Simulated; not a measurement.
# AgBr: the cost of one run

Method: DFT r²SCAN, all-electron LAPW and all-electron PAW on datasets made for the crystal («crystal datasets»), scalar-relativistic unless said.

The COD entry's cell or inner coordinates are ideal or old and differ from later refinements, so a difference from it is no clean test against experiment.

2 further runs of the same task are left out: 1 that didn't finish, 1 set aside as unsound or not needed.

## 1. The structure to begin with

It takes space group Fm-3m (No. 225, cubic). The conventional cell has a = 5.785 Å, b = 5.785 Å, c = 5.785 Å, α = 90.00°, β = 90.00°, γ = 90.00°. Ag (site symmetry m-3m) has 6 Br at 2.89 Å as nearest neighbours. Br (site symmetry m-3m) is surrounded by 6 Ag at 2.89 Å.

Coordinates:

```
Ag Br
1.0
     0.00000    2.89255    2.89255
     2.89255    0.00000    2.89255
     2.89255    2.89255    0.00000
Ag Br
1 1
Direct
  0.00000 0.00000 0.00000
  0.50000 0.50000 0.50000
```

Cartesian axes are those of the input's lattice vectors. The structure goes back to a database entry.

## 2. Reference run, LAPW

File input.yaml:

```yaml
crystal:
  lattice:
    - [0.0, 2.89254642729, 2.89254642729]
    - [2.89254642729, 0.0, 2.89254642729]
    - [2.89254642729, 2.89254642729, 0.0]
  atoms:
    - { symbol: Ag, position: [0.0, 0.0, 0.0] }
    - { symbol: Br, position: [0.5, 0.5, 0.5] }
kpoints:
  mp_grid: { grid: [6, 6, 6] }
scf:
  occupations: { method: fixed }
hamiltonian:
  xc: r2scan
  pseudopotentials: { kind: all_electron, lapw: { basis_error: 0.001 } }
elastic:
  mode: relaxed_ion
  stencil: four_point
  amplitude: 0.003
```

The run is started by

```console
$ dft run input.yaml --threads 1 --pin off --max-ram 2560MiB --backend cpu --events-out ev --progress --plain --runs-dir out
```

Q: Estimate wall time and peak memory on 1 thread of Intel Xeon 6975P-C (Granite Rapids), shared host.

About 77 s, with a peak of 0.46 GiB.
